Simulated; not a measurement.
VI₂: a run of the program with trial settings.

```yaml
crystal:
  lattice:
    - [4.116368139, 0.0, 0.0]
    - [-2.0581840695, 3.5648793797, 0.0]
    - [0.0, 0.0, 7.1192352701]
  atoms:
    - { symbol: V, position: [0.0, 0.0, 0.0], spin: 2.93 }
    - { symbol: I, position: [0.6666666667, 0.3333333333, 0.7768433] }
    - { symbol: I, position: [0.3333333333, 0.6666666667, 0.2231567] }
basis:
  ecutwfc: 180
kpoints:
  mp_grid: { grid: [6, 6, 2] }
hamiltonian:
  xc: pbe
scf:
  occupations: { method: gaussian, width: 0.1 }
  lower_state_search: "off"
output:
  forces: true
  stress: false
  eigenvalues: true
  populations: true
magnetization:
  spin_polarized: true
```

Command:

```bash
dft run input.yaml --threads 1 --pin off --max-ram 1331MiB --backend cpu --events-out ev --progress --plain --runs-dir out
```

Output, shortened (HF is the Harris–Foulkes energy, dr2 the density residual in eV):

```text
Warning: basis.ecutwfc = 180 eV is below the records' recommended 420 eV, and the density's cutoff is lower with it unless basis.ecutrho_ratio is high enough to keep the records' density cutoff: compare with a run at a higher cutoff
Pseudopotential: V, paw, valence charge 13, recommended cutoff 420 eV (normal)
Pseudopotential: I, paw, valence charge 17, recommended cutoff 420 eV (normal)
Crystal: 3 atoms, lattice volume = 104.470 Å³
Basis set: ecut = 180 eV, 549 PW (Γ), exchange–correlation on 40×40×64 points (8 copies of the dense FFT grid, shifted against one another)
Bands: 30, of which v1, the nominal top of the filled ones, is band 24 counted from 1 (23 counted from 0)
Symmetry: 12 space group operations
Space group: P-3m1 (ITA 164), of the structure as read, at distance tolerance 4.7e-5 Å
k-points: 14 of 72
Initial density: superposition of atomic densities
Starting moments: Σ|m| = 2.93 μB on 1 of 3 sites
SCF iter   1: HF=-17891.363622 eV  Δρ=6.09e-2 (↑6.09e-2 ↓4.95e-2) dr2=2.04e1  dr2_m=2.08e-1  M=3.000 μB ∫|m|=3.608 μB
spin=Collinear: Resta preconditioning applied to the charge; magnetization (m = ρ↑ − ρ↓) channel mixes plain (no charge-response kernel on spin).
SCF iter   2: HF=-17886.221848 eV  Δρ=4.35e-2 (↑4.35e-2 ↓3.01e-2) dr2=3.70e0  dr2_m=1.87e-1  M=3.000 μB ∫|m|=3.381 μB
SCF iter   3: HF=-17884.238265 eV  Δρ=2.43e-2 (↑2.43e-2 ↓1.39e-2) dr2=6.07e-1  dr2_m=9.97e-2  M=3.000 μB ∫|m|=3.339 μB
SCF iter   4: HF=-17884.086463 eV  Δρ=1.70e-2 (↑1.70e-2 ↓9.41e-3) dr2=2.84e-1  dr2_m=5.28e-2  M=3.000 μB ∫|m|=3.340 μB
   ...
SCF iter   9: HF=-17884.030156 eV  Δρ=3.24e-5 (↑3.02e-5 ↓3.24e-5) dr2=1.20e-5  dr2_m=2.46e-8  M=3.000 μB ∫|m|=3.291 μB
SCF iter  10: HF=-17884.030168 eV  Δρ=6.36e-6 (↑6.36e-6 ↓5.72e-6) dr2=3.77e-7  dr2_m=1.44e-9  M=3.000 μB ∫|m|=3.291 μB
SCF iter  11: F=-17884.030169 eV  HF=-17884.030169 eV  Δρ=1.43e-6 (↑1.39e-6 ↓1.43e-6) dr2=1.62e-8  dr2_m=6.89e-11  M=3.000 μB ∫|m|=3.291 μB
SCF 1 converged in 11 iterations: F = -17884.030169 eV  dr2 = 1.62e-8
SCF converged after 11 iterations
Magnetization: 3.0000 μB (25.0000 up, 22.0000 down)
Absolute magnetization: 3.2923 μB (∫|ρ↑−ρ↓|, with the PAW one-centre terms)
Per-site moments (μB) at R_I (Å): [(2.7453, 1.1792), (-0.0477, 1.1792), (-0.0477, 1.1792)]
Free energy (F): -17884.030169 eV
E sigma→0 (E₀):  -17884.030169 eV
Fermi energy:    7.256648 eV
--- Forces (eV/Å), atoms counted from 1 ---
  atom   1  V      0.00000000    -0.00000000     0.00000000
  atom   2  I      0.00000000     0.00000000     1.39936528
  atom   3  I     -0.00000000    -0.00000000    -1.39936528
```

The inputs are trials, many of them unsound on purpose. Their numbers show the effect of the settings and aren't properties of the material.

Of two timed runs behind this (PBE single point; inputs of 3 atoms), the shorter took 5.4 s of wall time and the longer 13 s, on one thread (processor not recorded). The program was a development build.
